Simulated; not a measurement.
Ge: PBE against r²SCAN

Computed with an electronic-structure code (plane waves, PAW, scalar-relativistic; cutoff 420 eV, 500 eV for r²SCAN). Each structure is relaxed under each functional. All energies are static (0 K, no zero-point motion). Larger cells and other orderings weren't all tried, so the list isn't exhaustive. For metals, differences of a few meV/atom aren't resolved.

Listed are the named types that both functionals hold; other structures are left out. PBE gives, over the diamond type:

```tsv
type	V (Å³/atom)	ΔE (meV/atom)	gap on mesh (eV)
diamond	23.90	0	0.00
lonsdaleite	23.87	18	0.00
beta-tin	19.29	229	0.00
simple hexagonal	19.33	243	0.00
simple cubic	19.91	248	0.00
alpha-gallium	21.41	270	0.00
hcp	19.35	329	0.00
omega	19.37	330	0.00
```

At what pressure would beta-tin replace diamond, taking ΔE/ΔV?

ΔE = 229 meV/atom over ΔV = 4.62 Å³/atom gives 7.9 GPa, ignoring compression.

What changes under r²SCAN?

The same types give:

```tsv
type	V (Å³/atom)	ΔE (meV/atom)	gap on mesh (eV)
diamond	22.85	0	0.35
lonsdaleite	22.82	17	0.10
beta-tin	18.66	363	0.00
simple hexagonal	18.67	386	0.00
simple cubic	19.25	359	0.00
alpha-gallium	20.27	382	0.00
hcp	18.75	575	0.00
omega	18.81	561	0.00
```

The diamond type stays lowest. The gap of diamond opens to 0.35 eV. The change from diamond to beta-tin moves to 14 GPa, from 7.9. Volumes change by -3.8 % on average.

Wall-clock times, where recorded: PBE cell relaxation (51 runs), 6.9 s to 10 min each; r2SCAN cell relaxation (30 runs), 6.7 s to 7.5 min each. They ran on 1 to 4 threads of various AMD EPYC, Arm Neoverse and Intel Xeon processors (where recorded). This isn't a like-for-like benchmark. Some hosts were shared with other jobs. The program was a development build.
